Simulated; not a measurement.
# Structures of Al$_{3}$Ir: which is lowest?

Plane-wave DFT with scalar-relativistic PAW potentials, cutoff 420 eV, Γ-centred meshes chosen by cell and gap, Gaussian smearing with energies taken to zero width. Every cell was relaxed (cell and atoms) in a run of its own, within the symmetry of its start. Functional: PBEsol.

Relaxed structures (starts from databases or built by putting these elements on another compound's sites):
A. I4/mmm, 4 atoms in the computed cell, a = 3.867 Å, c = 7.598 Å; sites (symmetry × multiplicity) Ir 4/mmm × 2, Al -4m2 × 4 + 4/mmm × 2; start: built
B. Pm-3m, 4 atoms in the computed cell, a = 3.844 Å; sites (symmetry × multiplicity) Ir m-3m × 1, Al 4/mm.m × 3; start: built

Problem. Rank them by energy. Could pressure change the order?

Solution.
```tsv
structure	group	E − E(lowest) (meV/atom)	V (Å³/atom)	gap on mesh (eV)
A	I4/mmm	0.0	14.20	0.00
B	Pm-3m	6.3	14.20	0.00
```

A is lowest, 6 meV/atom under B. The two lowest differ in volume by under 3 %, too little for a first-order estimate of what pressure does to that pair (other pairs aren't weighed here); with rigid cells even 3 % in favour of the higher one would need about 2 GPa. Other structures may lie lower than all of these, and vibrations aren't counted.

Spin-orbit coupling is left out, which matters for the bands of heavy elements.

Cost: of two timed runs behind this (PBEsol cell relaxation; inputs of 4 atoms), the shorter took 5.6 s of wall time and the longer 3.6 min, on one thread of AMD EPYC 9R45 (Zen 5) or Intel Xeon at 2.5 GHz (Skylake/Cascade Lake). Launch command: `dft run input.yaml --threads 1 --pin off --max-ram 2560MiB --backend cpu --events-out ev --progress --plain --runs-dir out`. The hosts were shared with other jobs. The program was a development build.
